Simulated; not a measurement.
Runs of the program on Sb. The structure is tetragonal, space group I4/mmm (No. 139). Conventional cell: a = 3.153 Å, b = 3.153 Å, c = 5.424 Å, α = 90.00°, β = 90.00°, γ = 90.00°. Sb (site symmetry 4/mmm) has 12 Sb at 3.15 to 3.51 Å as nearest neighbours. This isn't the form of Sb at room conditions, which is rhombohedral.

```tsv
task	level	cutoff (eV)	smearing	basis error allowed	gap on the mesh (eV)	pressure (GPa)	V0 of scaled cells (Å³/atom)	B0 (GPa)
equation of state	LDA	-	fermi-dirac 0.05 eV	0.001 eV/atom	-	-	(a)	71
equation of state	r2SCAN	-	fermi-dirac 0.05 eV	0.001 eV/atom	-	-	27.48	61
single point	PBEsol	185	gaussian 0.05 eV	0.001 eV/atom	none	-1.3	-	-
single point	LDA	186	gaussian 0.02 eV	0.001 eV/atom	none	(b)	-	-
equation of state	PBEsol+D4	-	gaussian 0.01 eV	0.001 eV/atom	-	-	25.70	72
equation of state	PBEsol	-	fermi-dirac 0.05 eV	0.001 eV/atom	-	-	26.44	68
single point	PBEsol	185	fermi-dirac 0.05 eV	0.001 eV/atom	none	-1.3	-	-
equation of state	PBEsol	-	fermi-dirac 0.05 eV	0.0005 eV/atom	-	-	26.44	68
```

Alike in all rows: potentials or basis all-electron LAPW, scalar-relativistic; no spin polarisation; cell as given; k mesh 12 × 12 × 12.

Q: Estimate the missing entries.

A: (a) 25.98; (b) -2.4.

Caveats: the cell was scaled at fixed shape and fractional positions, which overstates the stiffness of a crystal with free parameters, most of all of layers and chains (some runs).

A k mesh can miss the band edges, and the runs leave out spin-orbit coupling on Sb.

A gap of «none» marks a metal or a gap under the smearing width.

Not every run made on this cell is shown here.

Wall time of the runs: LDA single point, 9.4 s; PBEsol single point (2 runs), 12 to 19 s each; LDA equation of state, 71 s; PBEsol equation of state (2 runs), 70 to 80 s each; PBEsol+D4 equation of state, 90 s; r2SCAN equation of state, 90 s. They ran on one thread of various Intel Xeon processors. Each time covers all that its run computed. The hosts were shared, so the times are rough. The program was a development build.
